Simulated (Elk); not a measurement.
LuH2 with the speed of light scaled

```xyz
3
Lattice="0.0000 2.5165 2.5165 2.5165 0.0000 2.5165 2.5165 2.5165 0.0000" Properties=species:S:1:pos:R:3 pbc="T T T"
Lu    0.0000    0.0000    0.0000
H     1.2583    1.2583    1.2583
H     3.7748    3.7748    3.7748
```

The cell is entry 9009021 of the Crystallography Open Database, unrelaxed.

All numbers are PBEsol results (with spin–orbit coupling) from Elk 11.2.3 (with local patches), with a Γ-centred 11×11×11 k mesh, Fermi–Dirac smearing of 0.054 eV, R·Kmax = 7.5, lmax = 8, sphere radii Lu 2.60, H 1.30 bohr, no spin polarisation. Methods: all-electron APW+lo with Dirac cores.

Elk adds spin–orbit coupling in a second variation, which leaves splittings of heavy p states low (gaps of thallium halides came out 0.2 eV above those of Dirac's equation). Elk's basis wasn't converged run by run.

The speed of light is multiplied by the factor in the first column at a fixed cell: 100 is the non-relativistic limit, and factors under 1 make relativity stronger than in nature. Core levels are depths below the Fermi level (valence top where gapped).

| c/c0 | Lu 4s (eV) | Lu 4p splitting (eV) | sphere electrons − Z, Lu |
| --- | --- | --- | --- |
| 1 | 479.7 | 54.30 | -2.058 |
| 2 | 421.3 | ? | -2.048 |
| 3 | 412.1 | 4.98 | -2.047 |
| 100 | 405.0 | 0.00 | -2.046 |

Fill in "Lu 4p splitting (eV)" for the row "2".

11.53.

One more run gave Lu 4s (eV) = 407.5, Lu 4p splitting (eV) = 1.77, sphere electrons − Z, Lu = -2.046. By which factor was the speed of light scaled?

5. The s level of the table deepens steadily as c falls, which places it among the rows.

How does the Lu 4p splitting scale with c?

From c/c0 = 1 to 3 it falls from 54.30 to 4.98 eV, a power of c^-2.17. First-order theory gives c^−2; the excess comes from higher orders in (Z/c)², which pull the p1/2 state in.

Time and hardware: 5 timed runs behind this (inputs of 3 atoms) took 2.8 to 3.4 min of wall time each (median 2.9 min), on one thread of Arm Neoverse V1. Launch command: `OMP_NUM_THREADS=1 elk`. The hosts were shared, so the times are rough.
